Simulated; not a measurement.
**What a change of settings does to a run on CdBr₂**

The cell is COD entry 9009124, as deposited and not checked against the literature; nothing was relaxed. Its inner coordinates are ideal values, not refined ones.

First run: DFT, PBE, PAW with the program's default frozen-core files, scalar-relativistic.

Command: `dft run input.yaml --threads 1 --pin off --max-ram 4096MiB --backend cpu --events-out ev --progress --plain --runs-dir out` The run took 11 s on 1 thread of Intel(R) Xeon(R) Processor @ 2.70GHz (shared host), peak memory 0.51 GiB.

```yaml
crystal:
  lattice:
    - [1.9749999253, 1.1402667385, 6.22333]
    - [-1.9749999253, 1.1402667385, 6.22333]
    - [0.0, -2.2805334771, 6.22333]
  atoms:
    - { symbol: Cd, position: [0.0, 0.0, 0.0] }
    - { symbol: Br, position: [0.25, 0.25, 0.25] }
    - { symbol: Br, position: [0.75, 0.75, 0.75] }
kpoints:
  mp_grid: { grid: [10, 10, 10] }
scf:
  occupations: { method: fermi_dirac, width: 0.02 }
hamiltonian:
  xc: pbe
  pseudopotentials: { kind: paw }
output:
  forces: true
  stress: true
  eigenvalues: true
  efg: { contact_densities: true }
  write_density: true
  write_potential: true
  elf: true
  volumetric_format: npy
```

Result: converged; pressure 3.41 GPa; largest force 0.228 eV/Å; gap on the k mesh 2.88 eV; 6 SCF iterations.

The input is then changed:

```diff
@@ -12,6 +12,8 @@
 scf:
   occupations: { method: fermi_dirac, width: 0.02 }
+  convergence: { dr2_threshold: 1.0e-08 }
+  mixing: { algorithm: broyden, beta: 0.7, ndim: 16 }
 hamiltonian:
-  xc: pbe
+  xc: lda
   pseudopotentials: { kind: paw }
 output:
```

What does the second run give?

It converged; pressure -1.37 GPa; largest force 0.161 eV/Å; gap on the k mesh 2.56 eV; 7 SCF iterations.

The results part of its log:

```
SCF 1 converged in 7 iterations: F = -13508.058359 eV  dr2 = 2.27e-9
  greatest PAW one-centre occupation: 1.000 electrons in one spin orbital (limit 2), on the Cd atom at site 0 (counted from 0), in its partial waves of l = 0
SCF converged after 7 iterations
Stability not checked: this state was not tested for a lower state beside it, because the mixer in use, unlike msr1, does not test its closes by its own steps (another_mixer; see scf.mixing.algorithm and scf.lower_state_search)
Free energy (F): -13508.058359 eV
Harris-Foulkes:  -13508.058359 eV  (|F-HF|=1.55e-9)
Internal energy: -13508.058359 eV  (E = F + TS)
E sigma→0 (E₀):  -13508.058359 eV
Fermi energy:    5.643920 eV
--- Per-component energies (eV) ---
  E_band       = -566.219071
  E_kinetic    = 772.318226
  E_local      = -5138.801407  (includes V_loc(G=0)·N_el)
  E_nonlocal   = 185.954643
  E_hartree    = 2306.120316
  E_xc         = -696.946757
  E_vxc        = -429.826717  (∫ρ·V_xc dr)
  E_paw        = -8270.415914  (= ΣΔE_a)
  E_vpaw       = -568.106492  (= ΣTr[D̂ρ^β])
  E_aug_tail   = 0.000010  (compensation charges beyond the density's cutoff)
  E_ewald      = -2667.467067
  E_core_change = 1.179591  (= ΣΔE_core)
  E_smearing   = -0.000000  (= −TS)
  E_closure    = 0.000000  (closes the sum)
  Σ components = -13508.058359   (vs F -13508.058359, Δ=0.00e0)
--- Forces (eV/Å), atoms counted from 1 ---
  atom   1  Cd     0.00000000     0.00000000     0.00000000
  atom   2  Br     0.00000000    -0.00000000     0.16108734
  atom   3  Br     0.00000000     0.00000000    -0.16108734
  max |Σ_I F_I| component: 2.78e-17 eV/Å
--- Stress (GPa, compression-positive) ---
       -1.392670       0.000000       0.000000
        0.000000      -1.392670      -0.000000
        0.000000      -0.000000      -1.338905
  P = ⅓ Tr σ = -1.3747 GPa (-13.747 kbar)
--- PAW observables at the nuclei: V_zz in 10²¹ V/m², potentials from the cell's mean, atoms counted from 1 ---
  atom   1  Cd V_zz =    +0.732629   η = 0.0000   by run symmetry: allowed
            electrostatic potential = -7703.035020 V   contact ρ = 1031695.880897 e/Å³
  atom   2  Br V_zz =    -4.607431   η = 0.0000   by run symmetry: allowed
            electrostatic potential = -4907.944125 V   contact ρ = 291869.734815 e/Å³
  atom   3  Br V_zz =    -4.607431   η = 0.0000   by run symmetry: allowed
            electrostatic potential = -4907.944125 V   contact ρ = 291869.734815 e/Å³
--- Band table (eV; the first three rows and the last of 116) ---
  k-point 0: bands = ["-96.2409", "-57.3981", "-57.3981", "-57.3941", "-9.7158", "-9.0510", "-2.7422", "-2.7422", "-2.6091", "-2.4087", "-2.4087", "0.6689", "3.8274", "3.8274", "4.1118", "4.1497", "4.1497", "6.8897", "9.3719", "12.1330", "12.1330"]
  k-point 1: bands = ["-96.2409", "-57.3982", "-57.3981", "-57.3941", "-9.6700", "-9.0482", "-2.7269", "-2.7179", "-2.5854", "-2.4163", "-2.4090", "0.7089", "3.3790", "3.7306", "3.7882", "4.1236", "4.1648", "7.3630", "9.7786", "11.5853", "12.3140"]
  k-point 2: bands = ["-96.2409", "-57.3984", "-57.3982", "-57.3941", "-9.5451", "-9.0417", "-2.6940", "-2.6624", "-2.5167", "-2.4358", "-2.4010", "0.8042", "2.6156", "3.1148", "3.4847", "4.0607", "4.0816", "8.1679", "10.3694", "11.3159", "12.7270"]
  k-point 115: bands = ["-96.2409", "-57.3981", "-57.3981", "-57.3941", "-9.5429", "-9.2602", "-2.7399", "-2.7399", "-2.5701", "-2.4084", "-2.4084", "1.3167", "2.6980", "3.6806", "3.6806", "4.2905", "4.2905", "8.3091", "9.4056", "12.4000", "12.4000"]
```
